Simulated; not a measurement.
All numbers below come from DFT PBE, scalar-relativistic, plane waves, PAW. All cells share a 420 eV cutoff and Γ-centred k meshes spaced at most about 0.3 Å⁻¹ (about 0.25 or finer for metals, 2π included). No spin polarisation.

These are static total energies at zero pressure.

Compare these two cells of GeMo3, each relaxed at this level.

A.

```cif
data_structure
_symmetry_space_group_name_H-M 'I4/mmm'
_symmetry_Int_Tables_number 139
_cell_length_a 3.7114
_cell_length_b 3.7114
_cell_length_c 9.0038
_cell_angle_alpha 90.000
_cell_angle_beta 90.000
_cell_angle_gamma 90.000
_cell_volume 124.02
loop_
_atom_site_label
_atom_site_type_symbol
_atom_site_symmetry_multiplicity
_atom_site_Wyckoff_symbol
_atom_site_fract_x
_atom_site_fract_y
_atom_site_fract_z
_atom_site_occupancy
Ge1 Ge 2 a 0.00000 0.00000 0.00000 1
Mo1 Mo 2 b 0.50000 0.50000 0.00000 1
Mo2 Mo 4 d 0.50000 0.00000 0.25000 1
```

B.

```cif
data_structure
_symmetry_space_group_name_H-M 'Pm-3n'
_symmetry_Int_Tables_number 223
_cell_length_a 4.9590
_cell_length_b 4.9590
_cell_length_c 4.9590
_cell_angle_alpha 90.000
_cell_angle_beta 90.000
_cell_angle_gamma 90.000
_cell_volume 121.95
loop_
_atom_site_label
_atom_site_type_symbol
_atom_site_symmetry_multiplicity
_atom_site_Wyckoff_symbol
_atom_site_fract_x
_atom_site_fract_y
_atom_site_fract_z
_atom_site_occupancy
Ge1 Ge 2 a 0.00000 0.00000 0.00000 1
Mo1 Mo 6 c 0.25000 0.00000 0.50000 1
```

Question: Which would you expect to be lower, and how large is the difference?

Answer: B is lower, by 252 meV/atom. A has the TiAl3 (D0_22) type, space group I4/mmm (No. 139), 15.5 Å³/atom and no gap on its mesh; B has the A15 type, space group Pm-3n (No. 223), 15.2 Å³/atom and no gap. Counting Mo atoms around Ge (those within 1.25 times the shortest such distance or 1.15 times the sum of covalent radii; a plus sign parts nearer from farther groups), A has Ge 4+8 and B has Ge 12. Origin: A, invented; B, reached from a Materials Project cell.

Cells relaxed within their symmetry can be saddle points.
